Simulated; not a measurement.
**RbCl: levels along high-symmetry lines**

```
Rb Cl
1.0
     3.74200    0.00000    0.00000
     0.00000    3.74200    0.00000
     0.00000    0.00000    3.74200
Rb Cl
1 1
Direct
  0.00000 0.00000 0.00000
  0.50000 0.50000 0.50000
```

Atoms are numbered in the order listed.

The cell is COD entry 1011313, as deposited and not checked against the literature; nothing was relaxed.

Level of theory: DFT, LDA, all-electron LAPW, scalar-relativistic.

The runs use a Γ-centred 7×7×7 k mesh, Fermi–Dirac smearing of 0.02 eV, basis error target 0.25 meV/atom, no spin polarisation.

Points in fractions of the reciprocal vectors of this cell: Γ (0, 0, 0), X (0, 0.5, 0), M (0.5, 0.5, 0), R (0.5, 0.5, 0.5). The path joins them by straight lines in the order Γ–X–M–Γ–R–X–R–M; legs that retrace an earlier one aren't tabulated. Energies are in eV from the top of the valence band.

(1) Metal or insulator at this level of theory?

(2) Tabulate bands 18 to 22, counted from the lowest band of the run, along the path.

Results:

(1) An insulator or semiconductor: gap 5.30 eV, indirect from M (0.5, 0.5, 0) to Γ.

(2) 
| k (1/Å) | point | band 18 | band 19 | band 20 | band 21 | band 22 |
| --- | --- | --- | --- | --- | --- | --- |
| 0.00 | Γ | -0.06 | -0.06 | -0.06 | 5.30 | 5.76 |
| 0.12 |  | -0.19 | -0.07 | -0.07 | 5.46 | 5.80 |
| 0.24 |  | -0.52 | -0.10 | -0.10 | 5.88 | 5.94 |
| 0.36 |  | -0.94 | -0.15 | -0.15 | 6.17 | 6.48 |
| 0.48 |  | -1.35 | -0.20 | -0.20 | 6.48 | 7.18 |
| 0.60 |  | -1.68 | -0.25 | -0.25 | 6.85 | 7.88 |
| 0.72 |  | -1.90 | -0.28 | -0.28 | 7.20 | 8.46 |
| 0.84 | X | -1.98 | -0.29 | -0.29 | 7.37 | 8.74 |
| 0.96 |  | -1.92 | -0.33 | -0.28 | 7.41 | 8.70 |
| 1.08 |  | -1.77 | -0.44 | -0.24 | 7.38 | 8.42 |
| 1.20 |  | -1.56 | -0.59 | -0.18 | 7.10 | 7.93 |
| 1.32 |  | -1.34 | -0.73 | -0.12 | 6.69 | 7.48 |
| 1.44 |  | -1.13 | -0.84 | -0.06 | 6.32 | 7.14 |
| 1.56 |  | -0.99 | -0.91 | -0.02 | 6.06 | 6.91 |
| 1.68 | M | -0.94 | -0.94 | 0.00 | 5.97 | 6.84 |
| 1.85 |  | -1.02 | -0.91 | -0.03 | 6.14 | 6.99 |
| 2.02 |  | -1.16 | -0.82 | -0.09 | 6.53 | 7.33 |
| 2.19 |  | -1.22 | -0.68 | -0.15 | 6.87 | 7.44 |
| 2.36 |  | -1.06 | -0.50 | -0.16 | 6.79 | 7.02 |
| 2.53 |  | -0.69 | -0.30 | -0.13 | 6.28 | 6.34 |
| 2.70 |  | -0.26 | -0.13 | -0.08 | 5.60 | 5.90 |
| 2.87 | Γ | -0.06 | -0.06 | -0.06 | 5.30 | 5.76 |
| 3.07 |  | -0.32 | -0.14 | -0.14 | 5.74 | 6.05 |
| 3.28 |  | -0.72 | -0.35 | -0.35 | 6.73 | 6.86 |
| 3.49 |  | -0.86 | -0.65 | -0.65 | 7.83 | 7.93 |
| 3.70 |  | -0.99 | -0.99 | -0.84 | 8.42 | 8.79 |
| 3.91 |  | -1.33 | -1.33 | -1.04 | 8.23 | 9.19 |
| 4.11 |  | -1.57 | -1.57 | -1.45 | 9.07 | 9.65 |
| 4.32 | R | -1.66 | -1.66 | -1.66 | 10.05 | 10.05 |
| 4.49 |  | -1.61 | -1.60 | -1.52 | 9.37 | 9.53 |
| 4.66 |  | -1.44 | -1.44 | -1.15 | 8.51 | 8.85 |
| 4.83 |  | -1.34 | -1.19 | -0.71 | 7.94 | 8.34 |
| 5.00 |  | -1.40 | -0.89 | -0.39 | 7.87 | 8.19 |
| 5.17 |  | -1.63 | -0.60 | -0.26 | 7.75 | 8.22 |
| 5.34 |  | -1.87 | -0.37 | -0.27 | 7.47 | 8.61 |
| 5.51 | X | -1.98 | -0.29 | -0.29 | 7.37 | 8.74 |
| 6.70 | R | -1.66 | -1.66 | -1.66 | 10.05 | 10.05 |
| 6.82 |  | -1.63 | -1.63 | -1.60 | 9.72 | 9.77 |
| 6.94 |  | -1.53 | -1.53 | -1.41 | 8.95 | 9.44 |
| 7.05 |  | -1.38 | -1.38 | -1.11 | 8.05 | 8.97 |
| 7.17 |  | -1.22 | -1.22 | -0.75 | 7.21 | 8.21 |
| 7.29 |  | -1.08 | -1.08 | -0.39 | 6.54 | 7.51 |
| 7.41 |  | -0.97 | -0.97 | -0.11 | 6.12 | 7.02 |
| 7.53 | M | -0.94 | -0.94 | 0.00 | 5.97 | 6.84 |

The run behind this (2 atoms in its input) took 9.6 s (wall time) on one thread of Intel Xeon Platinum 8375C (Ice Lake), with a peak memory of 0.3 GiB. Launch command: `dft run input.yaml --threads 1 --pin off --max-ram 3072MiB --backend cpu --events-out ev --progress --plain --runs-dir out`. The host was shared, and the program was a development build.
